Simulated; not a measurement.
The cell is a 5-atom cell of TlO3I (R3m) from a materials database; cell and atoms were relaxed with r2SCAN+rVV10. The symmetry is R3m (No. 160, trigonal); conventional cell a = 6.258 Å, c = 7.863 Å, 17.78 Å³ an atom. Tl has 12 O at 2.94–3.49 Å; I has 3 O at 1.82 Å; O has 1 I at 1.82 Å and 4 Tl at 2.94–3.49 Å.

```cif
data_structure
_symmetry_space_group_name_H-M 'R3m:H'
_symmetry_Int_Tables_number 160
_cell_length_a 6.2582
_cell_length_b 6.2582
_cell_length_c 7.8626
_cell_angle_alpha 90.000
_cell_angle_beta 90.000
_cell_angle_gamma 120.000
_cell_volume 266.68
loop_
_atom_site_label
_atom_site_type_symbol
_atom_site_symmetry_multiplicity
_atom_site_Wyckoff_symbol
_atom_site_fract_x
_atom_site_fract_y
_atom_site_fract_z
_atom_site_occupancy
Tl1 Tl 3 a 0.33333 0.66667 0.67118 1
I1 I 3 a 0.33333 0.66667 0.16793 1
O1 O 9 b 0.62970 0.81485 0.27731 1
```

5 runs of a plane-wave code on this cell differ in the functional (and in the settings that go with it). Levels are in eV from each run's valence top; v1 is the last filled band, c1 the first empty one.

Run A, mean stress +1.2 GPa (compression positive):

| point | v5 | v3 | v1 | c1 | c2 | c3 |
| --- | --- | --- | --- | --- | --- | --- |
| Γ | -2.16 | -1.99 | -1.65 | 8.26 | 8.60 | 8.60 |
| T | -2.35 | -1.38 | 0.00 | 4.08 | 4.08 | 5.41 |
| H₂ | -2.34 | -1.38 | 0.00 | 4.09 | 4.10 | 5.42 |
| L | -2.19 | -1.62 | -0.20 | 5.46 | 5.93 | 8.14 |

Run B, mean stress +0.6 GPa (compression positive):

| point | v5 | v3 | v1 | c1 | c2 | c3 |
| --- | --- | --- | --- | --- | --- | --- |
| Γ | -2.21 | -2.04 | -1.71 | 7.87 | 8.21 | 8.21 |
| T | -2.29 | -1.43 | 0.00 | 3.67 | 3.67 | 5.04 |
| H₂ | -2.28 | -1.43 | 0.00 | 3.68 | 3.68 | 5.05 |
| L | -2.25 | -1.68 | -0.20 | 5.07 | 5.52 | 7.75 |

Run C, mean stress -2.0 GPa (compression positive):

| point | v5 | v3 | v1 | c1 | c2 | c3 |
| --- | --- | --- | --- | --- | --- | --- |
| Γ | -1.71 | -1.48 | -1.15 | 6.49 | 6.76 | 6.76 |
| T | -2.52 | -0.95 | 0.00 | 2.60 | 2.60 | 3.63 |
| H₂ | -2.50 | -0.95 | 0.00 | 2.61 | 2.61 | 3.64 |
| L | -1.70 | -1.16 | -0.19 | 3.85 | 4.30 | 6.31 |

Run D, mean stress +1.1 GPa (compression positive):

| point | v5 | v3 | v1 | c1 | c2 | c3 |
| --- | --- | --- | --- | --- | --- | --- |
| Γ | -1.85 | -1.66 | -1.33 | 7.11 | 7.33 | 7.33 |
| T | -2.41 | -1.11 | 0.00 | 2.98 | 2.98 | 4.26 |
| H₂ | -2.40 | -1.11 | 0.00 | 2.99 | 3.00 | 4.27 |
| L | -1.87 | -1.31 | -0.21 | 4.40 | 4.73 | 6.88 |

Run E, mean stress +0.5 GPa (compression positive):

| point | v5 | v3 | v1 | c1 | c2 | c3 |
| --- | --- | --- | --- | --- | --- | --- |
| Γ | -2.25 | -2.09 | -1.75 | 8.60 | 8.95 | 8.95 |
| T | -2.32 | -1.46 | 0.00 | 4.38 | 4.38 | 5.76 |
| H₂ | -2.31 | -1.46 | 0.00 | 4.39 | 4.40 | 5.76 |
| L | -2.29 | -1.72 | -0.20 | 5.76 | 6.26 | 8.49 |

**Question.** Match the runs to LDA, r2SCAN, HSE06, DDH-PBE0, PBE0.

**Answer.** A is DDH-PBE0, B is HSE06, C is LDA, D is r2SCAN, E is PBE0. In order of the gap: LDA 2.60, r2SCAN 2.98, HSE06 3.67, DDH-PBE0 4.08, PBE0 4.38 eV.

The values are computed, spin-unpolarised, and not measurements.

Spin-orbit coupling is left out; in compounds of Pb, Bi, Tl or Hg it can lower a gap by up to about 1 eV, split its edges or invert the bands.

The stress of a hybrid is loosely converged in these runs.

The meshes of the hybrids are coarse, so their gaps aren't converged to the digits shown.

Timing: 9 timed runs behind this (inputs of 5 atoms) took 2.3 to 66 s of wall time each (median 38 s), on 4 threads of Arm Neoverse V2. Among them: LDA single point, 2.3 s; PBE band structure, 3.5 s; r2SCAN single point, 6.1 s; PBE0 single point, 45 s; HSE06 single point, 46 s; r2SCAN+rVV10 relaxation, 55 s. Launch command: `dft run input.yaml --threads 4 --pin off --max-ram 5529MiB --backend cpu --events-out ev --progress --plain --runs-dir out`. Each time covers all that its run computed. The hosts were shared with other jobs. The program was a development build.
